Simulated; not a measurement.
Runs of the program on NbW. Symmetry: Cmmm, No. 65, orthorhombic system. The conventional cell has a = 3.235 Å, b = 4.547 Å, c = 4.598 Å, α = 90.00°, β = 90.00°, γ = 90.00°. W (site symmetry mmm) has 4 W at 2.79 Å and 4 Nb at 2.81 Å as nearest neighbours. Around Nb (site symmetry mmm) lie 4 Nb at 2.79 Å and 4 W at 2.81 Å. The cell comes from a database or a generator and needn't be the stable form of this composition.

```tsv
level	potentials or basis	k mesh	cutoff (eV)	pressure (GPa)
r2SCAN	all-electron LAPW, scalar-relativistic	10 × 10 × 6	273	(a)
LDA	all-electron LAPW, scalar-relativistic	10 × 10 × 6	273	-11.4
PBEsol	all-electron LAPW, scalar-relativistic	8 × 8 × 4	273	(b)
PBEsol	all-electron LAPW, non-relativistic	10 × 10 × 6	268	0.6
PBEsol	all-electron LAPW, inner shells corrected to Dirac's equation	10 × 10 × 6	273	-6.7
```

Alike in all rows: task band structure; no spin polarisation; cell as given; smearing fermi-dirac 0.05 eV; basis error allowed 0.001 eV/atom.

Q: Fill in the values left out.

A: (a) -2.1; (b) -6.6.

Caveats: the k mesh is thin for a metal, which can move the energy by tens of meV per atom (some runs); relativity is left out, which matters for the heavier elements (some runs).

Not every run made on this cell is shown here.

Time and hardware: 5 timed runs behind this (inputs of 2 atoms) needed 21 s to 2.1 min of wall time each (median 1.9 min), on one thread of AMD EPYC 9R45 (Zen 5) or Intel Xeon at 2.5 GHz (Skylake/Cascade Lake). The hosts were shared, and the program was a development build.
